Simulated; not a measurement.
**GaP: the cell at several levels of theory**

The task here is to estimate one member of a computed series from the others.

The runs shown are made with an electronic-structure code. PAW datasets, plane waves, zero pressure. Computed at 0 K without zero-point motion; spin polarisation is off.

## Starting point

Space group P6_3mc (No. 186), hexagonal; conventional cell a = 3.842 Å, c = 6.333 Å, 20.24 Å³ an atom. Ga has 4 P at 2.36–2.37 Å; P has 4 Ga at 2.36–2.37 Å.

The structure in full:

```xyz
4
Lattice="3.8417 0.0000 0.0000 -1.9209 3.3270 0.0000 0.0000 0.0000 6.3329" Properties=species:S:1:pos:R:3 pbc="T T T"
Ga    1.9209    1.1090    3.1668
Ga    0.0000    2.2180    0.0003
P     1.9209    1.1090    5.5346
P     0.0000    2.2180    2.3682
```

Set-up of the first run:

input.yaml reads:

```yaml
crystal:
  lattice:
    - [3.8417188846, 0.0, 0.0]
    - [-1.9208594423, 3.3270261483, 0.0]
    - [0.0, 0.0, 6.33293273]
  atoms:
    - { symbol: Ga, position: [0.66666667, 0.33333333, 0.50005449] }
    - { symbol: Ga, position: [0.33333333, 0.66666667, 5.449e-05] }
    - { symbol: P, position: [0.66666667, 0.33333333, 0.87394551] }
    - { symbol: P, position: [0.33333333, 0.66666667, 0.37394551] }
kpoints:
  mp_grid: { grid: [12, 12, 4] }
hamiltonian:
  xc: pbe
scf:
  occupations: { method: fermi_dirac, width: 0.02 }
relax:
  f_tol: 0.005
  cell: {}
output:
  write_density: true
  write_potential: true
  elf: true
  volumetric_format: npy
```

On the command line:

```bash
> dft run input.yaml --threads 2 --pin off --max-ram 2211MiB --backend cpu --events-out ev --progress --plain --runs-dir out
```

Steps of the session up to this table: PBE: cell and atoms; Relaxing with r2SCAN; Relaxation with PBEsol; Relaxation with LDA.

One table of the session follows, with a row left open; its other results are not shown here.

It belongs to the step «The cells side by side». 

```
 level  a (Å)  c (Å)  volume (Å³/atom)
   PBE  3.881  6.394            20.852
r2SCAN  3.842  6.337            20.253
PBEsol      ?      ?                 ?
   LDA  3.799  6.266            19.578
```

Q: Estimate the row for PBEsol from the others.

As computed: a (Å): 3.833; c (Å): 6.318; volume (Å³/atom): 20.097. In the column «a (Å)» it lies between LDA (3.799) and r2SCAN (3.842).

In words: From the start to the first minimum the volume moved by +3.0 %. LDA gives the smallest cell and PBE the largest; they differ by 6.5 % in volume, a mean of 2.1 % in length.

Wall time of the runs with 4 atoms in the input: LDA relaxation, 17 s; PBE relaxation, 17 s; PBEsol relaxation, 17 s; r2SCAN relaxation, 51 s. They ran on 2 threads of Arm Neoverse V2. This isn't a like-for-like benchmark. The hosts were shared, so the times are rough. The program was a development build.
